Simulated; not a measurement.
CaPd$_{5}$: course of a relaxation

Method: DFT PBEsol, scalar-relativistic, plane waves, PAW. Settings: 420 eV cutoff, 12×12×8 k-mesh, Gaussian smearing of 0.10 eV, no spin polarisation.

What was changed: relaxed at 12 GPa.

Other phases may be more stable at this pressure.

Command:

```bash
dft run input.yaml --threads 1 --pin off --max-ram 2560MiB --backend cpu --events-out ev --progress --plain --runs-dir out
```

Input:

```yaml
crystal:
  lattice:
    - [5.1213542147, 0.0, 0.0]
    - [-2.5606771074, 4.4352228517, 0.0]
    - [0.0, 0.0, 4.2829103905]
  atoms:
    - { symbol: Ca, position: [0.0, 0.0, 0.0] }
    - { symbol: Pd, position: [0.5, 0.0, 0.5] }
    - { symbol: Pd, position: [0.5, 0.5, 0.5] }
    - { symbol: Pd, position: [0.0, 0.5, 0.5] }
    - { symbol: Pd, position: [0.3333333333, 0.6666666667, 0.0] }
    - { symbol: Pd, position: [0.6666666667, 0.3333333333, 0.0] }
basis:
  ecutwfc: 420
kpoints:
  mp_grid: { grid: [12, 12, 8] }
hamiltonian:
  xc: pbesol
scf:
  occupations: { method: gaussian, width: 0.1 }
output:
  forces: true
  stress: true
  eigenvalues: true
relax:
  adjacent_minimum: "off"
  f_tol: 0.008
  max_steps: 50
  cell: { stress_tol: 0.08, p_target: 12.0 }
```

F is the free energy. Steps run on the plane waves of an earlier cell, but the last one, and at times one on the way, on a freshly chosen basis, so a repeated geometry can differ a little in energy. The relaxation lowers the enthalpy F + PV at the target pressure, so F itself can rise.

Steps:

```
step F − F(1) (eV) largest force component (eV/Å) V (Å³/atom) P (GPa)
   1         0.0000                           0.000       16.214    12.69
   2        -0.0412                           0.000       16.302    11.53
   3        -0.0245                           0.000       16.264    11.98
   4        -0.0246                           0.000       16.264    11.98
```

Relaxed structure:

```yaml
crystal:
  lattice:
    - [5.11677, 0.00000, 0.00000]
    - [-2.55839, 4.43125, 0.00000]
    - [0.00000, 0.00000, 4.30385]
  atoms:
    - { symbol: Ca, position: [0.00000, 0.00000, 0.00000] }
    - { symbol: Pd, position: [0.50000, 0.00000, 0.50000] }
    - { symbol: Pd, position: [0.50000, 0.50000, 0.50000] }
    - { symbol: Pd, position: [0.00000, 0.50000, 0.50000] }
    - { symbol: Pd, position: [0.33333, 0.66667, 0.00000] }
    - { symbol: Pd, position: [0.66667, 0.33333, 0.00000] }
```

Symmetry: P6/mmm, No. 191, hexagonal system. Conventional cell: a = 5.117 Å, b = 5.117 Å, c = 4.304 Å, α = 90.00°, β = 90.00°, γ = 120.00°. Ca (site symmetry 6/mmm) is surrounded by 18 Pd at 2.95 to 3.34 Å. Pd (site symmetry mmm) is surrounded by 8 Pd at 2.56 to 2.61 Å. Pd (site symmetry -6m2) is surrounded by 9 Pd at 2.61 to 2.95 Å and 3 Ca at 2.95 Å.

The run converged. Time: 32 s on 1 thread of AMD EPYC 9R45 96-Core Processor (Zen 5), on a shared host, peak memory 0.69 GiB.